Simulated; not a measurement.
A run of the program is set up as follows.

File input.yaml:

```yaml
crystal:
  lattice:
    - [4.214, 0.0, 0.0]
    - [-2.107, 3.6494310515, 0.0]
    - [0.0, 0.0, 7.32]
  atoms:
    - { symbol: Eu, position: [0.0, 0.0, 0.0], spin: 7.0 }
    - { symbol: Ge, position: [0.6666666667, 0.3333333333, 0.7316] }
    - { symbol: Ge, position: [0.3333333333, 0.6666666667, 0.2684] }
    - { symbol: Al, position: [0.6666666667, 0.3333333333, 0.3617] }
    - { symbol: Al, position: [0.3333333333, 0.6666666667, 0.6383] }
hamiltonian:
  xc: pbe
  pseudopotentials: { kind: paw }
magnetization:
  spin_polarized: true
kpoints:
  mp_grid: { grid: [7, 7, 4] }
scf:
  occupations: { method: gaussian, width: 0.013 }
output:
  forces: true
  stress: true
  eigenvalues: true
```

Potentials or basis: built-in PAW.

The run is started by

```console
$ dft run input.yaml --threads 2 --pin off --max-ram 5632MiB --backend cpu --events-out ev --progress --plain --runs-dir out
```

Q: Estimate the pressure.

A: 0.0 GPa.

Q: What does it give for the net moment?

A: 6.89 μB per cell.

Q: Predict the largest force.

A: 0.344 eV/Å.

Q: Predict the site moments.

A: Eu +6.74; Ge -0.03; Al -0.01 μB.

Stress tensor (GPa, compression positive):
```
 1.26  0.00  0.00
 0.00  1.26  0.00
 0.00  0.00 -2.47
```

Caveat: spin-orbit coupling is left out, which moves the levels of the heavy elements; without U or exact exchange the f levels are misplaced, which can close gaps and shift moments and volumes. The state reached can hang on the start; a lower one may exist.

Time and hardware: the PBE single point behind this (5 atoms in its input) took 8 s (wall time) on 2 threads of Intel Xeon 6975P-C (Granite Rapids), with a peak memory of 0.58 GiB. The host was shared, and the program was a development build.
